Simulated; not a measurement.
BeSe, 2 atoms in the cell. The structure is cubic, space group F-43m (No. 216). The conventional cell has a = 5.070 Å, b = 5.070 Å, c = 5.070 Å, α = 90.00°, β = 90.00°, γ = 90.00°. Se (site symmetry -43m) is surrounded by 4 Be at 2.20 Å. Around Be (site symmetry -43m) lie 4 Se at 2.20 Å. 

```yaml
Program: an electronic-structure code
Task: band structure
Functional: B3LYP
Potentials_or_basis: built-in PAW
Cutoff: "420 eV (not typed: the program's choice for these potentials)"
k_mesh: 5 × 5 × 5
Occupations: fermi-dirac, width 0.05 eV
Spin: no spin polarisation
Path: "[[\"G\", \"X\", \"W\", \"K\", \"G\", \"L\", \"U\", \"W\", \"L\", \"K\"], [\"U\", \"X\"]]"
Points_for_each_segment_of_the_path: 4
```

Hardware: 1 × NVIDIA H100 80GB HBM3 with 2 threads of AMD EPYC 7R13 Processor (Zen 3), with other jobs on the host.

Problem. How long does it take, and how much memory?

Solution. Wall time 46 s on 1 × NVIDIA H100 80GB HBM3 with 2 threads of AMD EPYC 7R13 Processor (Zen 3) (shared host), peak memory 1.7 GiB. Counts: scf iterations 10, plane waves 609, k points 10, bands 15.
